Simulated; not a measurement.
**Y2C3: field gradients at two levels of theory**

Cell: a computed structure from the Materials Project (it need not be an observed phase), atoms as given.

Space group I-43d (No. 220); a = 8.2400 Å.

```csv
site,Wyckoff,site symmetry,x,y,z
Y,16c,.3.,0.3003,0.3003,0.3003
C,24d,2..,0.0000,0.7500,0.0442
```

One atom of each set is listed; the run and its k-mesh use a cell of 20 atoms with edges of 7.14, 7.14, 7.14 Å.

First run. Level of theory: DFT, PBE, plane waves and PAW, scalar-relativistic, 420 eV cutoff, Γ-centred 5×5×5 k-points, Fermi–Dirac smearing 0.05 eV.

| site | V_zz (10²¹ V/m²) | η |
| --- | --- | --- |
| Y | -6.22 | 0.00 |
| C | -4.03 | 0.41 |

Second run. The same atoms and settings, except that the functional is r2SCAN, the cutoff is 500 eV and the mesh is 6×6×6.

**Question.** Given the first result, estimate the second.

**Answer.** 

```tsv
site	V_zz	η	change of V_zz
Y	-6.18	0.00	+0.04
C	-4.12	0.44	-0.09
```

The largest change of V_zz is on C, from -4.03 to -4.12. In per cent, |V_zz| changes by -1 on Y, +2 on C (all sites that start above 2).

Without spin–orbit coupling (the program notes it for Y) the gradients can shift by some per cent, and by up to a factor of two, as the program warns.

Cost: of two timed runs behind this (inputs of 20 atoms), the shorter took 22 s of wall time and the longer 56 s, on one thread of Intel Xeon 6975P-C (Granite Rapids). Launch command: `dft run input.yaml --threads 1 --pin off --max-ram 2560MiB --backend cpu --events-out ev --progress --plain --runs-dir out`. The hosts were shared, and the program was a development build.
